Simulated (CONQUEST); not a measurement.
GaS in CONQUEST: convergence with k mesh

Input of the first run (k mesh 1 × 1 × 1); the others differ in this setting and in those tied to it:

Contents of Conquest_input:

```
IO.Title GaS
IO.Coordinates coords.dat
IO.FractionalAtomicCoords T
IO.Iprint 2
IO.Iprint_init 1
General.NumberOfSpecies 2
General.PseudopotentialType hamann
AtomMove.TypeOfRun static
AtomMove.FullStress T
Grid.GridCutoff 120
DM.SolutionMethod diagon
Diag.MPMesh T
Diag.GammaCentred T
Diag.MPMeshX 1
Diag.MPMeshY 1
Diag.MPMeshZ 1
Diag.kT 0.00183747
minE.SCTolerance 1e-6
SC.MaxIters 100
IO.AtomChargeOutput T
SC.KerkerPreCondition T
SC.KerkerFactor 0.3
SC.LinearMixingFactor 0.3
%block ChemicalSpeciesLabel
1 69.720 Ga
2 32.070 S
%endblock
```

coords.dat

```
    6.7746681568     0.0000000000     0.0000000000
    0.0000000000    11.7340694517     0.0000000000
    0.0000000000     0.0000000000    29.2907549317
16
  0.0112230000   0.3439430000   0.1703700000 1 T T T
  0.5112230000   0.8439430000   0.1703700000 1 T T T
  0.0486590000   0.6622040000   0.6696330000 1 T T T
  0.5486590000   0.1622040000   0.6696330000 1 T T T
  0.4865480000   0.8323690000   0.3154100000 1 T T T
  0.9865480000   0.3323690000   0.3154100000 1 T T T
  0.0061920000   0.6978160000   0.8298960000 1 T T T
  0.5061920000   0.1978160000   0.8298960000 1 T T T
  0.4955705000   0.8437775000   0.5937050000 2 T T T
  0.9955705000   0.3437775000   0.5937050000 2 T T T
  0.4577660000   0.1582760000   0.0941000000 2 T T T
  0.9577660000   0.6582760000   0.0941000000 2 T T T
  0.4940070000   0.8369400000   0.8969370000 2 T T T
  0.9940070000   0.3369400000   0.8969370000 2 T T T
  0.0249885000   0.6700445000   0.3978010000 2 T T T
  0.5249885000   0.1700445000   0.3978010000 2 T T T
```

Potentials or basis: PseudoDojo NC PBE, SZP, grid cutoff 120 Ha.

The run is started by

```sh
$ OMP_NUM_THREADS=1 Conquest
```

The cell isn't the ideal one: atoms moved at random.

Hardware: 1 thread of AMD EPYC 9R45 96-Core Processor (Zen 5), with other jobs on the host.

| k mesh | energy less the tightest run, at zero smearing (meV/atom) | pressure (GPa) | largest force (eV/Å) | gap on the mesh (eV) | SCF cycles | CPU time (s) | peak memory (GiB) |
| --- | --- | --- | --- | --- | --- | --- | --- |
| 1 × 1 × 1 | 1396.14 | 16.90 | 3.419 | 1.065 | 26 | 87 | 2 |
| 2 × 1 × 1 | 140.34 | 6.88 | 3.396 | 1.321 | 24 | 77 | 2 |
| 3 × 2 × 1 | 37.13 | 5.97 | 3.579 | 1.355 | 25 | 82 | 2 |
| 4 × 3 × 1 | 10.18 | 5.67 | 3.591 | 1.362 | 24 | 83 | 2 |
| 6 × 3 × 2 | 0.95 | 5.55 | 3.592 | 1.367 | 24 | 110 | 2 |
| 6 × 4 × 2 | 0.68 | 5.55 | 3.592 | 1.341 | 24 | 130 | 2 |
| 8 × 5 × 2 | 0.08 | 5.53 | 3.591 | 1.368 | 24 | 160 | 2 |
| 9 × 6 × 3 | 0.02 | 5.53 | 3.591 | 1.368 | 24 | 230 | 2 |
| 11 × 6 × 3 | 0.00 | 5.53 | 3.591 | 1.368 | 24 | 270 | 2 |

Against the tightest run, the energy stays within 1 meV/atom from 6 × 3 × 2 on; the pressure stays within 0.1 GPa from 6 × 3 × 2 on; the largest force stays within 0.005 eV/Å from 4 × 3 × 1 on; the gap on the mesh stays within 0.01 eV from 8 × 5 × 2 on. Meshes of other sizes hit other points, so gaps and Fermi surfaces needn't settle smoothly. The tightest run that finished is the yardstick and may itself not be fully converged.

Caveat, for the tightest run too: the atomic basis is small; an odd mesh through Γ misses points on the zone boundary, where band edges often lie; the basis of atomic orbitals isn't converged, which shifts pressures, moduli and gaps.
